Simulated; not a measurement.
# Convergence of BiTe₃ with the plane-wave cutoff

Level of theory: DFT PBE, scalar-relativistic, plane waves, PAW.

```xyz
4
Lattice="2.1584 1.2462 8.2915 -2.1584 1.2462 8.2915 0.0000 -2.4923 8.2915" Properties=species:S:1:pos:R:3 pbc="T T T"
Bi    0.0000    0.0000    9.7649
Te    0.0000    0.0000    5.5589
Te    0.0000    0.0000   24.3094
Te    0.0000    0.0000   20.0285
```

```
Γ-centred k-mesh               : 12×12×12
occupation rule                : Gaussian smearing, 0.1 eV
spin treatment                 : unpolarised
valence charge of the PAW sets : Bi 15, Te 16
```

The atoms stay fixed while the plane-wave cutoff is varied. ΔE is the energy extrapolated to zero smearing, less that of the reference run (600 eV). The cell isn't necessarily relaxed at this level. Spin–orbit coupling is left out. Pressure is positive in compression and holds a correction for the finite cutoff (Pulay stress).

(1) Tried: 200, 250, 300, 350, 420, 500, 600 eV. From which plane-wave cutoff on does the energy per atom stay within 100, 10 and 1 meV of the reference?

Answers

(1) 300 for 100 meV, 350 for 10 meV, 500 for 1 meV. The reference itself isn't shown to be converged. At 350 eV, where the energy is within 10 meV, force components already agree to within 0.001 eV/Å, where the largest force is 0.073 eV/Å.

```tsv
cutoff (eV)	ΔE (meV/atom)	P (GPa)	largest change of a force component (eV/Å)	plane waves at Γ
200	7919	0.75	0.209	817
250	885	0.01	0.035	1221
300	69.1	-0.07	0.004	1547
350	3.68	-0.05	0.001	2035
420	1.10	-0.05	0.000	2595
500	0.12	-0.05	0.000	3415
600	0.00	-0.05	0.000	4503
```

Cost: 7 timed runs behind this (PBE single point; inputs of 4 atoms) took 8.7 to 30 s of wall time each (median 17 s), on 2 threads (processor not recorded). The program was a development build.
